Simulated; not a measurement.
# Gradients around a point defect in SiC with La replacing Si

Defect: La replacing Si, cell charge -1, 54 atoms; a supercell of SiC (zinc blende type, F-43m) built from a COD entry, with the ions relaxed around the defect (PBE).

```cif
data_LaSi26C27
_symmetry_space_group_name_H-M 'F-43m'
_symmetry_Int_Tables_number 216
_cell_length_a 13.0740
_cell_length_b 13.0740
_cell_length_c 13.0740
_cell_angle_alpha 90.000
_cell_angle_beta 90.000
_cell_angle_gamma 90.000
loop_
_atom_site_label
_atom_site_type_symbol
_atom_site_symmetry_multiplicity
_atom_site_Wyckoff_symbol
_atom_site_fract_x
_atom_site_fract_y
_atom_site_fract_z
La La 4 a 0.0000 0.0000 0.0000
Si2 Si 48 h 0.1686 0.9980 0.1686
Si5 Si 16 e 0.3329 0.8329 0.1671
Si9 Si 16 e 0.6666 0.6666 0.3334
Si15 Si 24 f 0.5000 0.6669 0.5000
C28 C 16 e 0.0992 0.9008 0.0992
C29 C 24 g 0.2500 0.9170 0.2500
C33 C 48 h 0.5832 0.7505 0.4168
C41 C 16 e 0.4166 0.5834 0.4166
C54 C 4 c 0.7500 0.2500 0.7500
```

One atom of each set is listed; the run and its k-mesh use a cell of 54 atoms with edges of 9.24, 9.24, 9.24 Å.

Method: Kohn–Sham DFT, PBE, plane waves and PAW, scalar-relativistic, 420 eV cutoff, Γ-centred 3×3×3 k-points, Fermi–Dirac smearing 0.01 eV, cell charge -1.

V_zz is the principal component of the electric field gradient with the largest magnitude, η = (V_xx − V_yy)/V_zz and C_Q = eQV_zz/h.

Moments used: Q(139La) = 206.0 mb. A dash for C_Q marks nuclei without such a moment.

(1) List the sites by distance from the defect with their parameters.

Results:

(1) The run is not spin-polarised.

```
site  atoms alike  distance (Å)  V_zz (10²¹ V/m²)     η  C_Q (MHz)
  La            1          0.00              0.00     –          0
 C28            4          2.25             -2.24  0.00          –
 Si2           12          3.12              1.99  0.27          –
 C33           12          3.61              0.16  0.43          –
Si15            6          4.35             -0.16  0.79          –
 C29            6          4.75             -1.12  0.06          –
 Si5            4          5.34              0.32  0.00          –
 C54            1          5.66              0.00     –          –
```

The nearest sites are listed, then the nearest (where missing) and the farthest of each element: 8 of 10 sites, with |V_zz| up to 0.068 on the others.

In the pure host every site is cubic and has no gradient, so all of these come from the defect and its images.

The impurity has 4 C at 2.25 Å.

The defect repeats with the cell of 54 atoms, so it feels its images. C29, Si5 and C54 lie about as near to a second image as to the first, so V_zz and η there (zeros too) aren't those beside a lone defect. The relaxation keeps the site symmetry -43m of the start, so the impurity can't leave its site; a start off the site could end lower. A uniform background compensates the cell's charge. Without spin–orbit coupling (the program notes it for La) the gradients can shift by some per cent, and by up to a factor of two as the program warns. With a gap of 0.7 eV on this mesh, small gradients can still move by 0.1 × 10²¹ V/m² or more as the k-mesh gets denser. The cell keeps the host's lattice, and with the defect in it the PBE pressure is 9 GPa (in a charged cell this depends on the convention for the mean potential).

The relaxation (5 steps) took 4.1 min of wall time (4.1 min of CPU time) and 1.2 GiB at its peak, on 1 thread of AMD EPYC 7R43 64-Core Processor (Zen 3) (x86_64; 48 cores open to the job, memory cap 3.0 GiB, no GPU), a shared host with a load of 0.5 a core.
